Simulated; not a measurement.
## YbIn₅Rh: reading a single point

```
CELL_PARAMETERS angstrom
4.56014 0.00000 0.00000
0.00000 4.56014 0.00000
0.00000 0.00000 7.38521
ATOMIC_POSITIONS crystal
In 0.50000 0.50000 0.00000
Yb 0.00000 0.00000 0.00000
Rh 0.00000 0.00000 0.50000
In 0.50000 0.00000 0.30078
In 0.00000 0.50000 0.30078
In 0.50000 0.00000 0.69922
In 0.00000 0.50000 0.69922
```

Single point with PBE, collinear spin. Cutoff 420 eV, PAW datasets, 5×5×3 Γ-centred k mesh, methfessel-paxton filling (width 0.0839 eV).

The state carries no moments; the state need not be the lowest.

Task: Which atom feels the largest force, and which way?

Result: The largest is on In4 (and as large on other atoms): 0.28 eV/Å, components (0.00, 0.00, -0.28). It makes 123° with the line to a nearest neighbour, Rh3 at 2.71 Å.

Task: Which element gives electrons and which takes them?

Result: Bader charges in e: Yb +1.16, In -0.43 to +0.06, Rh -0.98. In the mean Yb gives up most and Rh takes most.

Task: Is the cell too large or too small?

Result: The pressure is 5.6 GPa (compression positive), so with the atoms held at these fractions the cell would first expand.

Task: Is it stable against the elements?

Result: -0.36 eV an atom against the elements' usual phases (free molecules for gases, crystals otherwise, with no correction for O₂ or N₂), so it is bound against them; other compounds may still compete. Relaxing would lower it.

Task: Is there a gap?

Result: It is a metal, with about 3.4 states/eV a cell as the mean within 0.25 eV of the Fermi level, mostly In p (36 %), Yb f (35 %) and Yb d (13 %).

Origin: a database entry at a rescaled volume. Caveats: the input typed no starting moments; f levels without a U or exact exchange are poorly placed.

The run behind this (7 atoms in its input) took 1.9 min of wall time on one thread (processor not recorded). The program was a development build.
